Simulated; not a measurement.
**ZnIr: what symmetry allows forces and stress to be**

```yaml
crystal:
  lattice:
    - [2.99691, 0.04493, -0.00267]
    - [-1.45954, 2.52800, 0.00533]
    - [-0.00400, 0.00691, 4.20458]
  atoms:
    - { symbol: Zn, position: [0.69161, 0.34581, 0.50000] }
    - { symbol: Ir, position: [0.97505, 0.98753, 0.00000] }
```

Computed with DFT PBE, scalar-relativistic, plane waves, PAW.

Settings: cutoff 420 eV, Γ-centred mesh 14×14×10 on the computed 2-atom cell, Gaussian smearing of 0.10 eV; no spin polarisation.

This distorted cell has space group C2, with 2 operations.

**Question.** Without a calculation: in which directions can each atom feel a force?

**Answer.** A force must be left unchanged by every operation that keeps its atom in place, so it lies in the space that those operations leave fixed. Atoms that the group maps onto each other feel forces of one size.
```
atom site symmetry operations at the site equivalent to atom allowed force (Cartesian)
 Zn1              2                       2                   1   along (0.87, 0.50, 0.00)
 Ir2              2                       2                   2   along (0.87, 0.50, 0.00)
```

That leaves 2 independent force components of 6, tied by 1 condition that the forces sum to zero, so 1 remains. A relaxation in this cell that keeps the symmetry moves the atoms in these directions alone.

**Question.** And the stress tensor?

**Answer.** It must be invariant under the point group, which leaves 4 independent components. Linear relations between components hold in this frame.

**Question.** Do the computed values obey this?

**Answer.** Yes. Forces (eV/Å):
```
Zn1 -0.210 -0.121  0.000
Ir2  0.210  0.121  0.000
```

Stress (GPa, compression positive, xx yy zz yz xz xy): -21.64 -18.44 -11.76 -0.25 0.14 -2.77. The program imposes the same operations on density, forces and stress, so this confirms the analysis and is no independent test of the calculation.

Spin–orbit coupling is left out, which can shift energies with elements as heavy as these.

Timing: the PBE single point behind this (2 atoms in its input) took 48 s of wall time on one thread (processor not recorded). Command: `dft run input.yaml --threads 1 --pin off --max-ram 1331MiB --backend cpu --events-out ev --progress --plain --runs-dir out`. The program was a development build.
